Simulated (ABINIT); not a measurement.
# CSO (Cm) in ABINIT: further runs

One crystal, CSO, is run at these levels: PBEsol, LDA; tasks: single point.

Program: ABINIT 10.8.3 (patched build). These are calculated values, not measurements. Logs are shortened: lines on timing, memory, paths and dates and some standing lists are left out, and cuts for length are marked. The log counts tension as positive stress, the text compression.

### 1 The crystal as given

The structure is monoclinic, space group Cm (No. 8). The conventional cell has a = 5.201 Å, b = 7.256 Å, c = 4.245 Å, α = 90.00°, β = 102.67°, γ = 90.00°. S (site symmetry m) has 1 C at 1.56 Å as nearest neighbours. O (site symmetry m) is surrounded by 1 C at 1.18 Å. C (site symmetry m) has 1 O at 1.18 Å as nearest neighbours.

The cell comes from a database or a generator and needn't be the stable form of this composition.

### 2 Single point, PBEsol

Input file run.abi:

```
# Pseudopotentials
pp_dirpath "./"
pseudos "S.upf, O.upf, C.upf"

# Structure
acell 4.46375393 4.46375393 4.2449715493 Angstrom
rprim
     0.5826297867    -0.8127376770     0.0000000000
     0.5826297867     0.8127376770     0.0000000000
    -0.2193159575     0.0000000000     0.9756538888
ntypat 3
znucl 16 8 6
natom 3
typat 1 2 3
xred
     0.3116820000     0.3116820000     0.9985050000
     0.7837420000     0.7837420000     0.4364290000
     0.5803870000     0.5803870000     0.2483450000
chkprim 0
chksymtnons 0
tolsym 1.0e-6

# Plane-wave basis
ecut 1006.821291 eV

# k points
kptopt 1
ngkpt 5 5 5
nshiftk 1
shiftk 0.0 0.0 0.0

# Exchange and correlation
ixc -116133

# Bands and occupations
nband 12
occopt 3
tsmear 0.05 eV

# SCF cycle
nstep 100
tolvrs 1.0e-10

# Output
iomode 3
prtwf 0
prtden 0
prteig 0
prtebands 0
enunit 2
```

Potentials or basis: PseudoDojo NC SR PBEsol v0.4.1 standard.

Run with:

```sh
> abinit run.abi > log 2>&1
```

run.abo:

```text
.Version 10.8.3 of ABINIT
 Symmetries : space group Cm (#  8); Bravais mC (1-face-center monocl.)
================================================================================
 Values of the parameters that define the memory need of the present run
     intxc =       0    ionmov =       0      iscf =       7    lmnmax =       6
     lnmax =       6     mgfft =      48  mpssoang =       3    mqgrid =    3001
     natom =       3  nloc_mem =       1    nspden =       1   nspinor =       1
    nsppol =       1      nsym =       2    n1xccc =    2501    ntypat =       3
    occopt =       3   xclevel =       2
       mpw =        5697          nfft =      103680          nkpt =          39
================================================================================
================================================================================

--------------------------------------------------------------------------------
------------- Echo of variables that govern the present computation ------------
--------------------------------------------------------------------------------
 -outvars: echo values of preprocessed input variables --------
            acell      8.4352724211E+00  8.4352724211E+00  8.0218336404E+00 Bohr
              amu      3.20660000E+01  1.59994000E+01  1.20110000E+01
          chkprim           0
      chksymtnons           0
             ecut      3.70000000E+01 Hartree
           enunit           2
              ixc     -116133
         kptrlatt        5    0    0      0    5    0      0    0    5
          kptrlen      4.01091682E+01
            natom           3
            nband          12
            ngfft          48      48      45
             nkpt          39
            nstep         100
             nsym           2
           ntypat           3
           occopt           3
           prtden           0
        prtebands           0
           prteig           0
            prtwf           0
            rprim      5.8262978670E-01 -8.1273767700E-01  0.0000000000E+00
                       5.8262978670E-01  8.1273767700E-01  0.0000000000E+00
                      -2.1931595750E-01  0.0000000000E+00  9.7565388880E-01
          spgroup           8
           tolsym      1.00000000E-06
           tolvrs      1.00000000E-10
           tsmear      1.83746611E-03 Hartree
            typat      1  2  3
           xangst      6.9159455885E-01  1.1412506673E-17  4.1354312735E+00
                       3.6702696841E+00 -1.3146396852E-16  1.8075243842E+00
                       2.7876368028E+00  1.0316357140E-17  1.0285513639E+00
            xcart      1.3069243064E+00  2.1566512023E-17  7.8148325195E+00
                       6.9358045111E+00 -2.4843089593E-16  3.4157260521E+00
                       5.2678700958E+00  1.9495089612E-17  1.9436803842E+00
             xred      3.1168200000E-01  3.1168200000E-01  9.9850500000E-01
[... 121 lines left out ...]
 rms dE/dt=  6.1176E-02; max dE/dt=  7.1904E-02; dE/dt below (all hartree)
    1       0.006780296852      0.006780296852      0.007699560778
    2       0.070654215440      0.070654215440      0.071904212833
    3      -0.077513533351     -0.077513533351     -0.079752527555

 cartesian coordinates (angstrom) at end:
    1      0.69159455885191     0.00000000000000     4.13543127353502
    2      3.67026968406352    -0.00000000000000     1.80752438423204
    3      2.78763680279611     0.00000000000000     1.02855136391511

 cartesian forces (hartree/bohr) at end:
    1     -0.00138497140367    -0.00000000000000    -0.00130143803230
    2     -0.01438163157867     0.00000000000000    -0.01242640023540
    3      0.01576660298234     0.00000000000000     0.01372783826770
 frms,max,avg= 9.4392676E-03 1.5766603E-02   5.360E-06  0.000E+00  7.540E-06 h/b

 cartesian forces (eV/Angstrom) at end:
    1     -0.07121809302083    -0.00000000000000    -0.06692263435883
    2     -0.73953322995939     0.00000000000000    -0.63899119182568
    3      0.81075132298022     0.00000000000000     0.70591382618451
 frms,max,avg= 4.8538665E-01 8.1075132E-01   2.756E-04  0.000E+00  3.877E-04 e/A
 length scales=  8.435272421145  8.435272421145  8.021833640447 bohr
              =  4.463753930000  4.463753930000  4.244971549300 angstroms
 Fermi (or HOMO) energy (hartree) =  -0.01371   Average Vxc (hartree)=  -0.24678
 Eigenvalues (hartree) for nkpt=  39  k points:
 kpt#   1, nband= 12, wtk=  0.00800, kpt=  0.0000  0.0000  0.0000 (reduced coord)
  -0.87910   -0.59623   -0.34369   -0.26023   -0.25776   -0.25304   -0.11318   -0.10905
   0.07494    0.07550    0.09903    0.20250
      occupation numbers for kpt#   1
   2.00000    2.00000    2.00000    2.00000    2.00000    2.00000    2.00000    2.00000
   0.00000    0.00000    0.00000    0.00000
 prteigrs : prtvol=0 or 1, do not print more k-points.

 Fermi (or HOMO) energy (eV) =  -0.37316   Average Vxc (eV)=  -6.71516
 Eigenvalues (   eV  ) for nkpt=  39  k points:
 kpt#   1, nband= 12, wtk=  0.00800, kpt=  0.0000  0.0000  0.0000 (reduced coord)
 -23.92144  -16.22431   -9.35236   -7.08134   -7.01390   -6.88569   -3.07976   -2.96742
   2.03932    2.05447    2.69465    5.51027
 prteigrs : prtvol=0 or 1, do not print more k-points.

--- !EnergyTerms
iteration_state     : {dtset: 1, }
comment             : Components of total free energy in Hartree
kinetic             :  1.86998323849386E+01
hartree             :  1.33284348517202E+01
xc                  : -9.22475507395196E+00
Ewald energy        : -1.56141356453219E+01
psp_core            :  5.85409893629375E-01
local_psp           : -4.00223475472490E+01
non_local_psp       : -1.22799812425065E+00
internal            : -3.34755592604854E+01
'-kT*entropy'       :  1.25327081198538E-15
total_energy        : -3.34755592604854E+01
total_energy_eV     : -9.10916372837294E+02
band_energy         : -5.66979225858850E+00
...

 Cartesian components of stress tensor (hartree/bohr^3)
  sigma(1 1)=  4.09665211E-05  sigma(3 2)=  0.00000000E+00
  sigma(2 2)=  1.25173055E-05  sigma(3 1)=  3.47601511E-05
  sigma(3 3)=  3.83136356E-05  sigma(2 1)=  0.00000000E+00

-Cartesian components of stress tensor (GPa)         [Pressure= -9.0026E-01 GPa]
- sigma(1 1)=  1.20527666E+00  sigma(3 2)=  0.00000000E+00
- sigma(2 2)=  3.68271841E-01  sigma(3 1)=  1.02267895E+00
- sigma(3 3)=  1.12722608E+00  sigma(2 1)=  0.00000000E+00

== END DATASET(S) ==============================================================
================================================================================

 -outvars: echo values of variables after computation  --------
            acell      8.4352724211E+00  8.4352724211E+00  8.0218336404E+00 Bohr
           etotal     -3.3475559260E+01
            fcart     -1.3849714037E-03 -1.8572319237E-19 -1.3014380323E-03
                      -1.4381631579E-02  4.4431067370E-20 -1.2426400235E-02
                       1.5766602982E-02  1.4129212500E-19  1.3727838268E-02
            rprim      5.8262978670E-01 -8.1273767700E-01  0.0000000000E+00
                       5.8262978670E-01  8.1273767700E-01  0.0000000000E+00
                      -2.1931595750E-01  0.0000000000E+00  9.7565388880E-01
           strten      4.0966521114E-05  1.2517305467E-05  3.8313635608E-05
                       0.0000000000E+00  3.4760151066E-05  0.0000000000E+00
           xangst      6.9159455885E-01  1.1412506673E-17  4.1354312735E+00
                       3.6702696841E+00 -1.3146396852E-16  1.8075243842E+00
                       2.7876368028E+00  1.0316357140E-17  1.0285513639E+00
             xred      3.1168200000E-01  3.1168200000E-01  9.9850500000E-01
                       7.8374200000E-01  7.8374200000E-01  4.3642900000E-01
                       5.8038700000E-01  5.8038700000E-01  2.4834500000E-01
 Calculation completed.
```

Wall time 1.8 min (1 thread of Arm Neoverse V1, shared host); peak memory 0.12 GiB.

Results:

```yaml
Free_energy: -910.9164 eV
Pressure: -0.9 GPa
Largest_force: 1.075 eV/Å
Band_gap_on_the_k_mesh: 4.94 eV, indirect (least direct gap 5.01 eV)
Valence_electrons_inside_the_program's_atomic_spheres: S 4.04; O 6.51; C 5.07
```

Forces on the atoms (eV/Å):
```
S   -0.071  0.000 -0.067
O   -0.740  0.000 -0.639
C    0.811  0.000  0.706
```

Levels at points of the mesh, in eV from the valence-band top:
| k point | band 4 | band 5 | band 6 | band 7 | band 8 | band 9 | band 10 | band 11 | band 12 |
| --- | --- | --- | --- | --- | --- | --- | --- | --- | --- |
| (0.00, 0.00, 0.00) | -4.16 | -4.10 | -3.97 | -0.16 | -0.05 | 4.96 | 4.97 | 5.61 | 8.43 |

Caveat: an odd mesh through Γ misses points on the zone boundary, where band edges often lie; forces of over 1 eV/Å show positions far from the minimum, so gaps and moduli don't describe the material at rest. A hybrid or GW would open this gap; PBEsol tends to underestimate it.

### 3 Single point, LDA

run.abi, as its differences from that of step 2:

```diff
@@ -14,6 +14,6 @@
 typat 1 2 3
-xred
-     0.3116820000     0.3116820000     0.9985050000
-     0.7837420000     0.7837420000     0.4364290000
-     0.5803870000     0.5803870000     0.2483450000
+xcart
+     1.3069243052     0.0000000000     7.8148325143
+     6.9358045060     0.0000000000     3.4157260498
+     5.2678700919     0.0000000000     1.9436803829
 chkprim 0
@@ -23,3 +23,3 @@
 # Plane-wave basis
-ecut 1006.821291 eV
+ecut 42.0
 
@@ -32,3 +32,3 @@
 # Exchange and correlation
-ixc -116133
+ixc 7
 
@@ -49,2 +49,2 @@
 prtebands 0
-enunit 2
+enunit 1
```

Potentials or basis: PseudoDojo NC SR LDA v0.4 stringent.

Run with:

```sh
> abinit run.abi > log 2>&1
```

run.abo:

```text
.Version 10.8.3 of ABINIT
 Symmetries : space group Cm (#  8); Bravais mC (1-face-center monocl.)
================================================================================
 Values of the parameters that define the memory need of the present run
     intxc =       0    ionmov =       0      iscf =       7    lmnmax =       6
     lnmax =       6     mgfft =      50  mpssoang =       3    mqgrid =    3001
     natom =       3  nloc_mem =       1    nspden =       1   nspinor =       1
    nsppol =       1      nsym =       2    n1xccc =    2501    ntypat =       3
    occopt =       3   xclevel =       1
       mpw =        6875          nfft =      120000          nkpt =          39
================================================================================
================================================================================

--------------------------------------------------------------------------------
------------- Echo of variables that govern the present computation ------------
--------------------------------------------------------------------------------
 -outvars: echo values of preprocessed input variables --------
            acell      8.4352724211E+00  8.4352724211E+00  8.0218336404E+00 Bohr
              amu      3.20660000E+01  1.59994000E+01  1.20110000E+01
          chkprim           0
      chksymtnons           0
             ecut      4.20000000E+01 Hartree
           enunit           1
              ixc           7
         kptrlatt        5    0    0      0    5    0      0    0    5
          kptrlen      4.01091682E+01
            natom           3
            nband          12
            ngfft          50      50      48
             nkpt          39
            nstep         100
             nsym           2
           ntypat           3
           occopt           3
           prtden           0
        prtebands           0
           prteig           0
            prtwf           0
            rprim      5.8262978670E-01 -8.1273767700E-01  0.0000000000E+00
                       5.8262978670E-01  8.1273767700E-01  0.0000000000E+00
                      -2.1931595750E-01  0.0000000000E+00  9.7565388880E-01
          spgroup           8
           tolsym      1.00000000E-06
           tolvrs      1.00000000E-10
           tsmear      1.83746611E-03 Hartree
            typat      1  2  3
           xangst      6.9159455822E-01 -5.7011387738E-17  4.1354312708E+00
                       3.6702696814E+00  7.0962712137E-17  1.8075243830E+00
                       2.7876368007E+00  9.0881138246E-17  1.0285513632E+00
            xcart      1.3069243052E+00 -1.0773590888E-16  7.8148325143E+00
                       6.9358045060E+00  1.3410009109E-16  3.4157260498E+00
                       5.2678700919E+00  1.7174046129E-16  1.9436803829E+00
             xred      3.1168199976E-01  3.1168199976E-01  9.9850499934E-01
                       7.8374199943E-01  7.8374199943E-01  4.3642899971E-01
                       5.8038699957E-01  5.8038699957E-01  2.4834499983E-01
            znucl       16.00000    8.00000    6.00000

================================================================================

 chkinp: Checking input parameters for consistency.

================================================================================
== DATASET  1 ==================================================================

--- !DatasetInfo
iteration_state: {dtset: 1, }
dimensions: {natom: 3, nkpt: 39, mband: 12, nsppol: 1, nspinor: 1, nspden: 1, mpw: 6875, }
cutoff_energies: {ecut:  42.0, pawecutdg:  -1.0, }
electrons: {nelect:   1.60000000E+01, charge:   0.00000000E+00, occopt:   3.00000000E+00, tsmear:   1.83746611E-03, }
meta: {optdriver: 0, ionmov: 0, optcell: 0, iscf: 7, paral_kgb: 0, }
[... 74 lines left out ...]
etotal    :  -3.35673471E+01
entropy   :   0.00000000E+00
fermie    :  -2.65781486E-02
cartesian_stress_tensor: # hartree/bohr^3
- [  1.02009932E-04,   0.00000000E+00,   6.69903943E-05, ]
- [  0.00000000E+00,   2.94604754E-05,   0.00000000E+00, ]
- [  6.69903943E-05,   0.00000000E+00,   9.08477570E-05, ]
pressure_GPa:  -2.1803E+00
xred      :
- [  3.1168E-01,   3.1168E-01,   9.9850E-01,  S]
- [  7.8374E-01,   7.8374E-01,   4.3643E-01,  O]
- [  5.8039E-01,   5.8039E-01,   2.4834E-01,  C]
cartesian_forces: # hartree/bohr
- [  2.56801298E-03,   2.05313444E-19,   2.26879943E-03, ]
- [ -1.91798923E-02,  -1.78494295E-19,  -1.67540023E-02, ]
- [  1.66118793E-02,  -2.68191487E-20,   1.44852029E-02, ]
force_length_stats: {min:   3.42668083E-03, max:   2.54669367E-02, mean:   1.69779787E-02, }
...

 Integrated electronic density in atomic spheres:
 ------------------------------------------------
 Atom  Sphere_radius  Integrated_density
    1        2.00000          4.03641574
    2        2.00000          6.50385977
    3        2.00000          5.06839179
================================================================================

 ----iterations are completed or convergence reached----

 Mean square residual over all n,k,spin=   33.606E-09; max=  15.722E-06
 reduced coordinates (array xred) for    3 atoms
       0.311681999759      0.311681999759      0.998504999336
       0.783741999428      0.783741999428      0.436428999706
       0.580386999574      0.580386999574      0.248344999830
 rms dE/dt=  7.3150E-02; max dE/dt=  9.7383E-02; dE/dt below (all hartree)
    1      -0.012621414444     -0.012621414444     -0.013238519331
    2       0.094261731956      0.094261731956      0.097382629372
    3      -0.081641975442     -0.081641975442     -0.084143005870

 cartesian coordinates (angstrom) at end:
    1      0.69159455821789    -0.00000000000000     4.13543127078583
    2      3.67026968136359     0.00000000000000     1.80752438301564
    3      2.78763680073981     0.00000000000000     1.02855136321212

 cartesian forces (hartree/bohr) at end:
    1      0.00256801297868     0.00000000000000     0.00226879943001
    2     -0.01917989231480    -0.00000000000000    -0.01675400231859
    3      0.01661187933612    -0.00000000000000     0.01448520288857
 frms,max,avg= 1.1284614E-02 1.9179892E-02   1.124E-07  0.000E+00 -2.175E-08 h/b

 cartesian forces (eV/Angstrom) at end:
    1      0.13205253675935     0.00000000000000     0.11666635745949
    2     -0.98626971746914    -0.00000000000000    -0.86152543830905
    3      0.85421718070979    -0.00000000000000     0.74485908084956
 frms,max,avg= 5.8027819E-01 9.8626972E-01   5.782E-06  0.000E+00 -1.118E-06 e/A
 length scales=  8.435272421145  8.435272421145  8.021833640447 bohr
              =  4.463753930000  4.463753930000  4.244971549300 angstroms
 Fermi (or HOMO) energy (eV) =  -0.72323   Average Vxc (eV)=  -7.16887
 Eigenvalues (   eV  ) for nkpt=  39  k points:
 kpt#   1, nband= 12, wtk=  0.00800, kpt=  0.0000  0.0000  0.0000 (reduced coord)
 -23.95840  -16.36865   -9.47925   -7.30897   -7.24337   -7.07034   -3.28140   -3.16332
   1.75367    1.77156    2.18250    5.25638
 prteigrs : prtvol=0 or 1, do not print more k-points.

--- !EnergyTerms
iteration_state     : {dtset: 1, }
comment             : Components of total free energy in Hartree
kinetic             :  1.89219391110407E+01
hartree             :  1.33176543649459E+01
xc                  : -9.22837977325505E+00
Ewald energy        : -1.56141356393092E+01
psp_core            :  5.83776497402600E-01
local_psp           : -4.00712938502706E+01
non_local_psp       : -1.47690778848575E+00
internal            : -3.35673470779314E+01
'-kT*entropy'       :  1.25294605474896E-15
total_energy        : -3.35673470779314E+01
total_energy_eV     : -9.13414046590494E+02
band_energy         : -5.77064735652547E+00
...

 Cartesian components of stress tensor (hartree/bohr^3)
  sigma(1 1)=  1.02009932E-04  sigma(3 2)=  0.00000000E+00
  sigma(2 2)=  2.94604754E-05  sigma(3 1)=  6.69903943E-05
  sigma(3 3)=  9.08477570E-05  sigma(2 1)=  0.00000000E+00

-Cartesian components of stress tensor (GPa)         [Pressure= -2.1803E+00 GPa]
- sigma(1 1)=  3.00123581E+00  sigma(3 2)=  0.00000000E+00
- sigma(2 2)=  8.66757112E-01  sigma(3 1)=  1.97092545E+00
- sigma(3 3)=  2.67283329E+00  sigma(2 1)=  0.00000000E+00

== END DATASET(S) ==============================================================
================================================================================

 -outvars: echo values of variables after computation  --------
            acell      8.4352724211E+00  8.4352724211E+00  8.0218336404E+00 Bohr
           etotal     -3.3567347078E+01
            fcart      2.5680129787E-03  2.0531344413E-19  2.2687994300E-03
                      -1.9179892315E-02 -1.7849429547E-19 -1.6754002319E-02
                       1.6611879336E-02 -2.6819148656E-20  1.4485202889E-02
            rprim      5.8262978670E-01 -8.1273767700E-01  0.0000000000E+00
                       5.8262978670E-01  8.1273767700E-01  0.0000000000E+00
                      -2.1931595750E-01  0.0000000000E+00  9.7565388880E-01
           strten      1.0200993172E-04  2.9460475421E-05  9.0847756954E-05
                       0.0000000000E+00  6.6990394329E-05  0.0000000000E+00
           xangst      6.9159455822E-01 -5.7011387738E-17  4.1354312708E+00
                       3.6702696814E+00  7.0962712137E-17  1.8075243830E+00
                       2.7876368007E+00  9.0881138246E-17  1.0285513632E+00
             xred      3.1168199976E-01  3.1168199976E-01  9.9850499934E-01
                       7.8374199943E-01  7.8374199943E-01  4.3642899971E-01
                       5.8038699957E-01  5.8038699957E-01  2.4834499983E-01
 Calculation completed.
```

Run time: 3.3 min. Hardware: 1 thread of Intel Xeon Platinum 8488C (Sapphire Rapids), shared host; peak memory 0.13 GiB.

Results:

| Quantity | Value |
| --- | --- |
| Free energy | -913.4140 eV |
| Pressure | -2.2 GPa |
| Largest force | 1.310 eV/Å |
| Band gap on the k mesh | 4.82 eV, indirect (least direct gap 4.90 eV) |
| Valence electrons inside the program's atomic spheres | S 4.04; O 6.50; C 5.07 |

Forces on the atoms (eV/Å):
```
S    0.132  0.000  0.117
O   -0.986  0.000 -0.862
C    0.854  0.000  0.745
```

Stress tensor (GPa, compression positive):
```
-3.00  0.00 -1.97
 0.00 -0.87  0.00
-1.97  0.00 -2.67
```

Caveat: an odd mesh through Γ misses points on the zone boundary, where band edges often lie; forces of over 1 eV/Å show positions far from the minimum, so gaps and moduli don't describe the material at rest.
